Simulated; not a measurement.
Crystal: CaS (Oldhamite).

```xyz
2
Lattice="0.0000 2.8430 2.8430 2.8430 0.0000 2.8430 2.8430 2.8430 0.0000" Properties=species:S:1:pos:R:3 pbc="T T T"
Ca    0.0000    0.0000    0.0000
S     2.8430    2.8430    2.8430
```

| Item | Value |
| --- | --- |
| Program | unnamed code |
| Task | relaxation of cell and atoms |
| Functional | PBEsol |
| Potentials or basis | all-electron LAPW, scalar-relativistic |
| Basis error allowed | 0.001 eV/atom |
| k mesh | 8 × 8 × 8 |
| Occupations | fermi-dirac, width 0.05 eV |
| Spin | no spin polarisation |

At the start: volume 22.98 Å³/atom.

Where does the relaxation end?

Over 4 steps the energy falls by 3.3 meV/atom and the volume is 22.36 Å³/atom (-2.7 %); space group Fm-3m (No. 225, to 0.05 Å).

Step by step:
```
step  energy change (eV)  largest force (eV/Å)  volume (Å³)
   1              0.0000                0.0000        45.96
   2             -0.0047                0.0000        44.01
   3             -0.0067                0.0000        44.71
   4             -0.0067                0.0000        44.71
```

Final structure:
```
Ca S
1.0
     0.00000    2.81709    2.81709
     2.81709    0.00000    2.81709
     2.81709    2.81709    0.00000
Ca S
1 1
Direct
  0.00000 0.00000 0.00000
  0.50000 0.50000 0.50000
```

The PBEsol cell relaxation behind this (2 atoms in its input) took 10 s (wall time) on one thread of Intel Xeon Platinum 8375C (Ice Lake), with a peak memory of 0.31 GiB. The command was `dft run input.yaml --threads 1 --pin off --max-ram 3072MiB --backend cpu --events-out ev --progress --plain --runs-dir out`. The host was shared with other jobs. The program was a development build.
